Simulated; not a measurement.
Crystal: TaC.

```
Ta C
1.0
     0.00000    2.22300    2.22300
     2.22300    0.00000    2.22300
     2.22300    2.22300    0.00000
Ta C
1 1
Direct
  0.00000 0.00000 0.00000
  0.50000 0.50000 0.50000
```

```yaml
Program: an electronic-structure code
Task: relaxation of cell and atoms
Functional: RPBE
Potentials_or_basis: built-in PAW
Cutoff: "420 eV (not typed: the program's choice for these potentials)"
k_mesh: 10 × 10 × 10
Occupations: fermi-dirac, width 0.05 eV
Spin: no spin polarisation
```

At the start: volume 10.99 Å³/atom.

How do energy, volume and symmetry change on relaxing?

It ends after 7 steps and the volume is 11.35 Å³/atom (+3.3 %); space group Fm-3m (No. 225, to 0.05 Å).

The path:
```tsv
step	energy change (eV)	largest force (eV/Å)	volume (Å³)
1	0.0000	0.0000	21.97
2	-0.0153	0.0000	23.09
3	-0.0227	0.0000	22.71
4	-0.0227	0.0000	22.69
5	-0.0242	0.0000	22.69
6	-0.0242	0.0000	22.70
7	-0.0242	0.0000	22.70
```

Final structure:
```xyz
2
Lattice="0.0000 2.2473 2.2473 2.2473 0.0000 2.2473 2.2473 2.2473 0.0000" Properties=species:S:1:pos:R:3 pbc="T T T"
Ta    0.0000    0.0000    0.0000
C     2.2473    2.2473    2.2473
```

Caveat: the plane-wave basis is chosen anew once the cell has moved, so the energies of steps on either side of that aren't comparable; the PAW data sets come from PBE, with cores solved anew for the run's functional, which leaves a small shift of forces and pressure.

Timing: the RPBE cell relaxation behind this (2 atoms in its input) took 4.3 s of wall time on 2 threads of Arm Neoverse V1, with a peak memory of 0.29 GiB. Launch command: `dft run input.yaml --threads 2 --pin off --max-ram 5632MiB --backend cpu --events-out ev --progress --plain --runs-dir out`. The host was shared, so the time is rough. The program was a development build.
